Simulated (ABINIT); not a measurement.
Crystal: MnI2.

```
CELL_PARAMETERS angstrom
4.16000 0.00000 0.00000
-2.08000 3.60267 0.00000
0.00000 0.00000 6.82000
ATOMIC_POSITIONS crystal
Mn 0.00000 0.00000 0.00000
I 0.33333 0.66667 0.25000
I 0.66667 0.33333 0.75000
```

Base run:

- Program: ABINIT 10.8.3 (patched build)
- Functional: LDA
- Potentials or basis: JTH PAW LDA v2.0
- Cutoff: 707 eV
- k mesh: 5 × 5 × 3
- Occupations: gaussian, width 0.05 eV
- Spin: collinear spin, ferromagnetic start
- Starting moments: [5.0, 0.0, 0.0] μB
- Hubbard terms: Mn d U = 4 eV

Its results: band gap on the k mesh 2.34 eV, indirect (least direct gap 2.46 eV); pressure -2.6 GPa; net moment 5.00 μB per cell; site moments Mn +4.44; I +0.05 μB; largest force 0.439 eV/Å.

Q: The run is repeated on the same cell with these changes: functional from LDA to PBE; potentials or basis from JTH PAW LDA v2.0 to JTH PAW PBE v2.0. What comes out?

A: Band gap on the k mesh 2.61 eV, indirect (least direct gap 2.73 eV); pressure 0.9 GPa; net moment 5.00 μB per cell; site moments Mn +4.47; I +0.04 μB; largest force 0.167 eV/Å.

Caveats: spin-orbit coupling is left out, which moves the levels of the heavy elements; an odd mesh through Γ misses points on the zone boundary, where band edges often lie; the cell's inner coordinates are idealised or old, which leaves forces on the atoms; this functional lacks dispersion, which binds the layers, so the pressure and a relaxed spacing across them are unreliable (some runs).

Wall-clock times with 3 atoms in the input: LDA+U single point, 4.3 min; PBE+U single point, 4.7 min. They ran on one thread of Intel Xeon at 2.5 GHz (Skylake/Cascade Lake). Launch command: `abinit run.abi > log 2>&1`. This isn't a like-for-like benchmark. The hosts were shared, so the times are rough.
